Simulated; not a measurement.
## An elastic constant from a strain scan in GaP

The calculation used DFT r2SCAN, scalar-relativistic, plane waves, PAW. Settings: plane waves to 500 eV, k-mesh 8×8×8 (Γ-centred), Gaussian smearing 0.05 eV. No spin polarisation. Energies are free energies at this smearing, counted from the undisturbed cell; pressure is positive in compression.

The undisturbed cell (relaxed at this level):

```
Ga P
1.0
     0.00000    2.72525    2.72525
     2.72525    0.00000    2.72525
     2.72525    2.72525    0.00000
Ga P
1 1
Direct
  0.00000 0.00000 0.00000
  0.75000 0.75000 0.75000
```

The cell is strained by ε times the Voigt pattern (0, 0, 0, 1, 0, 0) (xx, yy, zz, yz, xz, xy; engineering shear) with fractional coordinates fixed. The cell holds 2 atoms in V0 = 40.48 Å³. The stress column is τ = (1/V0) dE/dε, got from the stress tensor σ (compression positive) at each point as −det(1 + εP) σ : P(1 + εP)⁻¹, with P the pattern as a tensor.

| ε | ΔE (meV/atom) | τ (GPa) |
| --- | --- | --- |
| -0.0525 | 16.483 | -4.984 |
| -0.0450 | 12.102 | -4.266 |
| -0.0375 | 8.397 | -3.550 |
| -0.0300 | 5.372 | -2.837 |
| -0.0225 | 3.021 | -2.126 |
| -0.0150 | 1.342 | -1.417 |
| -0.0075 | 0.336 | -0.708 |
| 0.0000 | 0.000 | 0.000 |
| 0.0075 | 0.336 | 0.708 |
| 0.0150 | 1.342 | 1.417 |
| 0.0225 | 3.021 | 2.126 |
| 0.0300 | 5.372 | 2.837 |
| 0.0375 | 8.397 | 3.550 |
| 0.0450 | 12.102 | 4.266 |
| 0.0525 | 16.483 | 4.984 |
| 0.0600 | ? | ? |

Task: Which combination of elastic constants does this scan measure, and how large is it?

Result: For small ε, τ = τ0 + Kε with K = pᵀCp, which for this pattern is C44 in the cubic axes. The parabola through τ at ε = -0.0075, 0 and 0.0075 has slope K = 94 GPa at zero. The energies per cell, E = NΔE, of the same two points give K = 2[E(ε₊)/ε₊ − E(ε₋)/ε₋]/[(ε₊ − ε₋)V0] = 95 GPa, in agreement. These are clamped-ion values.

Task: Predict the withheld row at ε = 0.0600 from the harmonic law, and compare.

Result: ΔE = V0(τ0 ε + Kε²/2)/N = 21.468 meV/atom and τ = 5.66 GPa. The calculation gives 21.547 meV/atom and 5.71 GPa, a miss of 0.4 % of the harmonic energy, so the harmonic law still holds here.

Forces appear on the atoms along this scan, and letting them relax would lower the energy and soften the response.

Run times: 9 of the runs behind this (r2SCAN single point; inputs of 2 atoms) took 2.8 to 25 s of wall time each (median 21 s), on 1 to 2 threads of Arm Neoverse V1 or Intel Xeon at 2.5 GHz (Skylake/Cascade Lake). Launch command of the longest: `dft run input.yaml --threads 1 --pin off --max-ram 2560MiB --backend cpu --events-out ev --progress --plain --runs-dir out`. The hosts were shared, so the times are rough. The program was a development build.
